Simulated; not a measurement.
# ZnCr2Se4: a ladder of calculations

Cell of run 1: a computed structure from the Materials Project (it need not be an observed phase), atoms as given.

Space group Fd-3m:1 (No. 227); a = 10.5417 Å.

| site | Wyckoff | site symmetry | x | y | z |
| --- | --- | --- | --- | --- | --- |
| Zn | 8a | -43m | 0.5000 | 0.5000 | 0.0000 |
| Cr | 16d | .-3m | 0.1250 | 0.1250 | 0.6250 |
| Se | 32e | .3m | 0.6346 | 0.3654 | 0.1346 |

One atom of each set is listed; the run and its k-mesh use a cell of 14 atoms with edges of 7.45, 7.45, 7.45 Å.

Relaxed positions (PBE, cell held):

Zn (0.5000, 0.5000, 0.0000)
Cr (0.1250, 0.1250, 0.6250)
Se (0.6354, 0.3646, 0.1354)

All runs are DFT with the program (plane waves and PAW, scalar-relativistic unless spin–orbit coupling is named, Γ-centred meshes, Fermi–Dirac smearing where given) in this cell. Start moments of run 1 as typed (μB): 3 on each Cr, none on the rest.

Run 1: PBE, parallel start moments, atoms as given; 420 eV, 8×8×8 k-points, smearing 0.05 eV.
Run 2: PBE, parallel start moments, atoms relaxed; 420 eV, 8×8×8 k-points, smearing 0.05 eV.
Run 3: r2SCAN, parallel start moments, at the relaxed atoms; 500 eV, 8×8×8 k-points, smearing 0.05 eV.
Run 4: LDA, parallel start moments, at the relaxed atoms; 420 eV, 8×8×8 k-points, smearing 0.05 eV.

```json
{"run": "1", "Cr V_zz (η)": "-1.08 (0.00)", "Se V_zz (η)": "7.64 (0.00)", "absolute moment (μB)": "13.6"}
{"run": "2", "Cr V_zz (η)": "-1.11 (0.00)", "Se V_zz (η)": "7.75 (0.00)", "absolute moment (μB)": "13.6"}
{"run": "3", "Cr V_zz (η)": "?", "Se V_zz (η)": "?", "absolute moment (μB)": "?"}
{"run": "4", "Cr V_zz (η)": "-1.11 (0.00)", "Se V_zz (η)": "7.80 (0.00)", "absolute moment (μB)": "13.4"}
```

V_zz in 10²¹ V/m²; 2 of the 3 sets of like atoms are followed.

Problem. Estimate the row of run 3.

Solution. Cr: -0.94 (0.00); Se: 7.37 (0.00); absolute moment (μB): 14.1. It lies nearest to run 1, from whose tensors on these sites it differs by 0.27 at most (largest principal value of the difference, on Se). Taken one at a time, the functional (between the two that differ most) moves the tensors on these sites by up to 0.43 (largest principal value of the change, on Se), the positions of the atoms (as given or relaxed) by 0.10 (Se).

Semilocal functionals can leave a metal where correlation in the d or f shell opens a gap in the real compound, and that would change the values at and beside Cr. The magnetic order is the one that the run reached from its start moments, not necessarily the measured one. For runs 1, 2, 3, 4: All moments are parallel here, as the start or the cell imposes; many such compounds order antiparallel, where fields and spin densities carried over to other atoms largely cancel. In run 3 the program didn't check the stability of the electronic state in full, so a lower one may lie near. In runs 1, 2, 4 there is no gap above 0.1 eV, so the gradients can move by 10 % or more with the k-mesh. The cell isn't the equilibrium one in run 4 (calculated pressure -6 GPa), and the entry's cell may itself be off.

Run times: 4 timed runs behind this (inputs of 14 atoms) needed 74 s to 2.3 min of wall time each, on 4 threads of Intel Xeon Platinum 8259CL (Skylake/Cascade Lake). Launch command: `dft run input.yaml --threads 4 --pin off --max-ram 8192MiB --backend cpu --events-out ev --progress --plain --runs-dir out`. The hosts were shared, so the times are rough. The program was a development build.
